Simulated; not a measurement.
Method: DFT PBE, scalar-relativistic, plane waves, PAW. Settings: cutoff 420 eV, Γ-centred meshes spaced at most about 0.3 Å⁻¹ (2π included), Gaussian smearing. No spin polarisation.

These are static total energies at zero pressure.

Two relaxed structures of BaS:

A.

```yaml
crystal:
  lattice:
    - [4.44594, 0.00000, 0.00000]
    - [-2.22297, 3.85030, 0.00000]
    - [0.00000, 0.00000, 7.80528]
  atoms:
    - { symbol: Ba, position: [0.00000, 0.00000, 0.00000] }
    - { symbol: Ba, position: [0.00000, 0.00000, 0.50000] }
    - { symbol: S, position: [0.33333, 0.66667, 0.25000] }
    - { symbol: S, position: [0.66667, 0.33333, 0.75000] }
```

B.

```yaml
crystal:
  lattice:
    - [2.08674, -6.18713, 0.00000]
    - [2.08674, 6.18713, 0.00000]
    - [0.00000, 0.00000, 4.84085]
  atoms:
    - { symbol: Ba, position: [0.87664, 0.12336, 0.75000] }
    - { symbol: Ba, position: [0.12336, 0.87664, 0.25000] }
    - { symbol: S, position: [0.62480, 0.37520, 0.75000] }
    - { symbol: S, position: [0.37520, 0.62480, 0.25000] }
```

Problem. Which form is favoured at zero pressure, and by what margin per atom?

Solution. A is lower, by 38 meV/atom. A has the nickel arsenide type, space group P6_3/mmc (No. 194), 33.4 Å³/atom and a gap of 2.42 eV on its mesh; B has space group Cmcm (No. 63), 31.2 Å³/atom and a gap of 2.09 eV. Counting S atoms around Ba (those within 1.25 times the shortest such distance or 1.15 times the sum of covalent radii; a plus sign parts nearer from farther groups), A has Ba 6 and B has Ba 5+2. The lower one is the more open, so pressure narrows the difference. Both come from invented guesses. The lowest form computed isn't among them: it has the rock salt type, space group Fm-3m (No. 225), 33.2 Å³/atom, is reached from a cell as deposited in COD and lies 101 meV/atom below the best shown.

Kohn–Sham gaps at this level usually fall short of measured ones. Cells relaxed within their symmetry can be saddle points. Some candidate types were left out of the draw beforehand, so a known form may be missing.
